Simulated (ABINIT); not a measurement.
PIr2:

```
CELL_PARAMETERS angstrom
0.00000 2.76750 2.76750
2.76750 0.00000 2.76750
2.76750 2.76750 0.00000
ATOMIC_POSITIONS crystal
Ir 0.75000 0.75000 0.75000
Ir 0.25000 0.25000 0.25000
P 0.00000 0.00000 0.00000
```

Program: ABINIT 10.8.3 (patched build). Alike in all runs: no spin polarisation; cell as given; cutoff (eV) 544; smearing fermi-dirac 0.05 eV.

Q: Order these runs on this cell by their pressure, lowest first.
A. level LDA; potentials or basis JTH PAW LDA v2.0; k mesh 8 × 8 × 8
B. level WC; potentials or basis JTH PAW PBE v2.0; k mesh 8 × 8 × 8
C. level PBEsol; potentials or basis JTH PAW PBE v2.0; k mesh 6 × 6 × 6
D. level PW91; potentials or basis JTH PAW PBE v2.0; k mesh 8 × 8 × 8

A: A (-5.2 GPa), C (0.6 GPa), B (2.4 GPa), D (9.3 GPa).

Caveats: the PAW data sets were made with another functional, which shifts forces and pressure a little (some runs).

Run times: 4 timed runs behind this (inputs of 3 atoms) needed 29 s to 2.6 min of wall time each, on one thread of Arm Neoverse V1. The hosts were shared, so the times are rough.
